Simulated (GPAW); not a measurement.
Set up this calculation in GPAW 26.7.0, as an ASE script.

| Property | Result |
| --- | --- |
| Task | relaxation of cell and atoms |
| Functional | PBEsol |
| Dispersion | D4 |
| Potentials or basis | PAW data sets generated in the run's folder for this functional |
| Cutoff | 600 eV |
| Basis | pw |
| k mesh | 8 × 8 × 5 |
| Occupations | fermi-dirac, width 0.05 eV |
| Spin | no spin polarisation |
| Maxiter | 150 |
| Optimizer | BFGS |
| Fmax | 0.02 eV/Å |
| Max steps | 60 |
| Convergence | density=1e-05 forces=0.0001 |

The system is CuPd.

```xyz
2
Lattice="1.5173 -2.1970 0.0000 1.5173 2.1970 0.0000 0.0000 0.0000 4.1880" Properties=species:S:1:pos:R:3 pbc="T T T"
Pd    1.5173    0.0000    2.0940
Cu    0.0000    0.0000    0.0000
```

The cell comes from a database or a generator and needn't be the stable form of this composition.

The input as run:

run.py

```python
from ase import Atoms
from ase.calculators.mixing import SumCalculator
from ase.filters import FrechetCellFilter
from ase.io import write
from ase.optimize import BFGS
from dftd4.ase import DFTD4
from gpaw import GPAW, PW, setup_paths

setup_paths.insert(0, '.')

atoms = Atoms(['Pd', 'Cu'],
              cell=[[1.517327, -2.19697, 0.0],
                    [1.517327, 2.19697, 0.0],
                    [0.0, 0.0, 4.187999]],
              scaled_positions=[[0.5, 0.5, 0.5],
                                [0.0, 0.0, 0.0]],
              pbc=True)

calc = GPAW(mode=PW(600),
            xc='PBEsol',
            kpts={'size': (8, 8, 5), 'gamma': True},
            occupations={'name': 'fermi-dirac', 'width': 0.05},
            nbands=26,
            convergence={'density': 1e-05, 'forces': 0.0001},
            maxiter=150,
            txt='gpaw.txt')
atoms.calc = SumCalculator([calc, DFTD4(method='pbesol')])
opt = BFGS(FrechetCellFilter(atoms), trajectory='relax.traj', logfile='-')
done = opt.run(fmax=0.02, steps=60)
calc.write('gs.gpw')
write('result.traj', atoms)
print('Converged:', done)
print('Cell:', atoms.cell.cellpar().round(4))
print('Volume:', round(atoms.get_volume(), 4))
print(atoms.get_scaled_positions().round(5))
```

Potentials or basis: PAW data sets generated in the run's folder for this functional, pw.

Command:

```bash
$ gpaw-setup -f PBEsol Cu Pd
$ OMP_NUM_THREADS=1 python run.py
```

Results of the run:

```yaml
Relaxed_volume: 13.09 Å³/atom
Relaxed_cell: a = 2.615 Å, b = 2.615 Å, c = 4.249 Å, α = 90.00°, β = 90.00°, γ = 115.73°
Space_group_after_relaxing_to_0.05_Å: Cmmm (No. 65)
Energy_gained_by_relaxing: 34.6 meV/atom
Ionic_steps: 15
Pressure_after_relaxing: 0.1 GPa
Band_gap_on_the_k_mesh: none (metal or under the smearing width)
Dispersion_energy_per_atom: -0.303 eV
```

Caveat: with these Cu and Au data sets, volumes or pressures lay over 1.5 % or 2 GPa off other programs in two to four cells of ten; the real-space grid changes only in steps as the cell moves; pairwise dispersion overbinds metals, which lowers pressure and volume.

Run time: 5 min on 1 thread of Arm Neoverse V2 (shared host), peak memory 0.31 GiB.
